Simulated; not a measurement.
# LuH2 (fluorite): zero-pressure volume and bulk modulus with r²SCAN + rVV10

An exercise on one series of results from a longer session: the logs are not shown, and one member is left open.

Program: an electronic-structure code. Level of theory: DFT r²SCAN + rVV10, scalar-relativistic, plane waves, PAW. These are calculated values, not measurements.

### The starting structure

The structure is cubic, space group Fm-3m (No. 225). The conventional cell has a = 5.033 Å, b = 5.033 Å, c = 5.033 Å, α = 90.00°, β = 90.00°, γ = 90.00°. Around Lu (site symmetry m-3m) lie 8 H at 2.18 Å. H (site symmetry -43m) has 4 Lu at 2.18 Å as nearest neighbours.

As a file:

```cif
data_structure
_symmetry_space_group_name_H-M 'Fm-3m'
_symmetry_Int_Tables_number 225
_cell_length_a 5.0330
_cell_length_b 5.0330
_cell_length_c 5.0330
_cell_angle_alpha 90.000
_cell_angle_beta 90.000
_cell_angle_gamma 90.000
_cell_volume 127.49
loop_
_atom_site_label
_atom_site_type_symbol
_atom_site_symmetry_multiplicity
_atom_site_Wyckoff_symbol
_atom_site_fract_x
_atom_site_fract_y
_atom_site_fract_z
_atom_site_occupancy
Lu1 Lu 4 a 0.00000 0.00000 0.00000 1
H1 H 8 c 0.25000 0.75000 0.75000 1
```

An earlier run on this cell at PBE gave -0.67 GPa at 10.624 Å³/atom (8×8×8 mesh), metallic.

Set-up of the first run:

input.yaml

```yaml
crystal:
  lattice:
    - [0.0, 2.5165015071, 2.5165015071]
    - [2.5165015071, 0.0, 2.5165015071]
    - [2.5165015071, 2.5165015071, 0.0]
  atoms:
    - { symbol: Lu, position: [0.0, 0.0, 0.0] }
    - { symbol: H, position: [0.25, 0.25, 0.25] }
    - { symbol: H, position: [0.75, 0.75, 0.75] }
basis:
  ecutwfc: 500
  ecutrho_ratio: 4
kpoints:
  mp_grid: { grid: [8, 8, 8] }
hamiltonian:
  xc: r2scan
  dispersion: rvv10
scf:
  occupations: { method: gaussian, width: 0.05 }
output:
  forces: true
  stress: true
  eigenvalues: true
```

Launch:

```bash
dft run input.yaml --threads 4 --pin off --max-ram 6144MiB --backend cpu --events-out ev --progress --plain --runs-dir out
```

Among the steps run: At the given cell; Stepping to 10.403 Å³/atom; Stepping to 10.275 Å³/atom; Volume × 0.98 of the new zero; Volume × 1.02 of the new zero; Volume × 0.96 of the new zero; Volume × 1.04 of the new zero.

One of the session's tables, all rows but one given; the rest of the session is left out.

```
volume (Å³/atom)  energy (meV/atom)  pressure (GPa)
           9.864               5.40            4.36
          10.070               1.31            2.07
          10.275               0.00           -0.01
          10.481                  ?               ?
          10.686               4.82           -3.62
```

**Question.** Estimate the row for volume (Å³/atom) = 10.481.

Worked estimate for «energy (meV/atom)». A straight line through the neighbours (10.275, 0.00) and (10.686, 4.82) gives 0.00 + (4.82 − 0.00) × (10.481 − 10.275) / (10.686 − 10.275) = 2.42; a parabola fitted to 3 rows on both sides gives 1.17.

As computed: energy (meV/atom): 1.24; pressure (GPa): -1.90. In «energy (meV/atom)» the line misses by +1.18 and the parabola by -0.07.

volume (Å³/atom), energy (meV/atom) and a bar:
```
     9.86        5.4 ##############################
    10.07        1.3 #######
    10.28        0.0 
    10.48        1.2 #######
    10.69        4.8 ###########################
```

To keep in mind: Against the measured lattice constant a of LuH2, 5.036 Å (powder; “Stabilization of High‐Pressure Phase of Face‐Centered Cubic Lutetium Trihydride at Ambient Conditions”, 2024, pmc:11304239), the calculated 4.977 Å is off by -1.2 %. 2 values of this kind are on record (5.033 to 5.036 Å); this one was drawn at random, those with a stated uncertainty first.

**Measured values.**

From “Stabilization of High‐Pressure Phase of Face‐Centered Cubic Lutetium Trihydride at Ambient Conditions”, 2024, pmc:11304239, for a powder of LuH2: lattice constant a 5.036 ± 0.001 Å.

Cost: 8 of the runs behind this (inputs of 3 atoms) took 0.98 to 1.5 s of wall time each (median 1.4 s), on 4 threads of Arm Neoverse V1. Among them: PBE single point, 0.98 s. The hosts were shared with other jobs. The program was a development build.
